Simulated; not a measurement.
Runs of the program on CaAlSiH. It takes space group P3m1 (No. 156, trigonal). The conventional cell has a = 4.143 Å, b = 4.143 Å, c = 4.698 Å, α = 90.00°, β = 90.00°, γ = 120.00°. Ca (site symmetry 3m) is surrounded by 3 H at 2.42 Å. Si (site symmetry 3m) is surrounded by 3 Al at 2.45 Å. Al (site symmetry 3m) has 1 H at 1.75 Å as nearest neighbours. H (site symmetry 3m) has 1 Al at 1.75 Å as nearest neighbours. The cell comes from a database or a generator and needn't be the stable form of this composition.

```tsv
level	cutoff (eV)	gap on the mesh (eV)	pressure (GPa)	largest force (eV/Å)
PBE0	420	1.95	-0.6	0.08
r2SCAN0	500	2.10	-0.8	(c)
PBEsol	420	0.74	-1.7	(a)
LDA	420	0.72	(b)	0.08
r2SCAN	500	1.03	-0.5	0.12
HSE06	420	1.30	-0.5	0.08
```

Alike in all rows: task projected density of states; potentials or basis built-in PAW; no spin polarisation; cell as given; k mesh 4 × 4 × 3; smearing fermi-dirac 0.05 eV; the mesh is coarse, so values aren't converged.

Q: Estimate the missing entries.

A: (a) 0.10; (b) -3.6; (c) 0.16.

Caveats: all runs use coarse meshes; odd divisions of the mesh miss points on the zone boundary, where band edges often lie, so the gap on the mesh can be too wide; the PAW data sets come from PBE, with cores solved anew for the run's functional, which leaves a small shift of forces and pressure; the density of states is complete only up to the lowest level of the last band computed; the thresholds are loose for stress (some runs).

A k mesh can miss the band edges.

Run times: 6 timed runs behind this (inputs of 4 atoms) needed 1.7 to 19 s of wall time each (median 7.2 s), on 2 threads of Arm Neoverse V2. Launch command: `dft run input.yaml --threads 2 --pin off --max-ram 5632MiB --backend cpu --events-out ev --progress --plain --runs-dir out`. The hosts were shared, so the times are rough. The program was a development build.
